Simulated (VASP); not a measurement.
## Cu3N: work function with PBE

The system is Cu3N, a slab with vacuum.

```xyz
12
Lattice="3.8140 0.0000 0.0000 0.0000 3.8140 0.0000 0.0000 0.0000 24.5350" Properties=species:S:1:pos:R:3 pbc="T T T"
Cu    0.0000    0.0000    7.5000
Cu    1.9070    0.0000    9.4070
Cu    0.0000    1.9070    9.4070
Cu    0.0000    0.0000   11.3140
Cu    1.9070    0.0000   13.2210
Cu    0.0000    1.9070   13.2210
Cu    0.0000    0.0000   15.1280
Cu    1.9070    0.0000   17.0350
Cu    0.0000    1.9070   17.0350
N     0.0000    0.0000    9.4070
N     0.0000    0.0000   13.2210
N     0.0000    0.0000   17.0350
```

The cell isn't the ideal one: the (1 0 0) slab of Cu3N, cut from the database cell, not relaxed.

```
Program                : VASP 6.6.1
Task                   : work function
Functional             : PBE
Potentials or basis    : VASP PAW PBE potentials, release 64 (Cu, N)
Cutoff                 : 520 eV
k mesh                 : 7 × 7 × 1
Occupations            : gaussian, width 0.05 eV
Spin                   : no spin polarisation
Dipole correction      : yes
Further INCAR settings : ALGO = Fast; EDIFF = 1e-06
```

```yaml
Largest_force: 0.382 eV/Å
Band_gap_on_the_k_mesh: none (metal or under the smearing width)
Work_function_of_the_upper_face: 5.00 eV
Work_function_of_the_lower_face: 3.89 eV
```

Forces on the atoms (eV/Å):
```
Cu   0.000  0.000 -0.089
Cu   0.000  0.000 -0.103
Cu   0.000  0.000 -0.103
Cu   0.000  0.000  0.092
Cu   0.000  0.000 -0.018
Cu   0.000  0.000 -0.018
Cu   0.000  0.000  0.382
Cu   0.000  0.000  0.070
Cu   0.000  0.000  0.070
N    0.000  0.000  0.065
N    0.000  0.000 -0.201
N    0.000  0.000 -0.148
```

Levels at points of the mesh, in eV from the Fermi level:
```
           k point  band 55  band 56  band 57  band 58  band 59  band 60
(0.00, 0.00, 0.00)    -1.27    -1.26    -1.26    -0.50     1.28     1.56
```

It took 6.8 min on 1 thread of AMD EPYC 9R45 (Zen 5), on a shared host, peak memory 0.43 GiB.

Caveat: the run has no spin polarisation.
